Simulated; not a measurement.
The system is Ag.

```
Ag
1.0
     2.88620    0.00000    0.00000
    -1.44310    2.49952    0.00000
     0.00000    0.00000   10.00000
Ag
4
Direct
  0.00000 0.00000 0.50000
  0.00000 0.00000 0.00000
  0.66667 0.33333 0.75000
  0.33333 0.66667 0.25000
```

This isn't the form of Ag at room conditions, which is fcc.

Base run:

| Quantity | Value |
| --- | --- |
| Program | unnamed code |
| Functional | PBEsol |
| Potentials or basis | all-electron LAPW, scalar-relativistic |
| Cutoff | 223 eV (chosen from the basis error) |
| Basis error allowed | 0.002 eV/atom |
| k mesh | 11 × 11 × 3 |
| Occupations | fermi-dirac, width 0.05 eV |
| Spin | no spin polarisation |

Its results: pressure -7.2 GPa.

Task: The run is repeated on the same cell with these changes: functional from PBEsol to r2SCAN. What comes out?

Result: Pressure -3.4 GPa.

Wall time of the runs with 4 atoms in the input: PBEsol band structure, 24 s; r2SCAN band structure, 27 s. They ran on 2 threads of Arm Neoverse V2. This isn't a like-for-like benchmark. The hosts were shared with other jobs. The program was a development build.
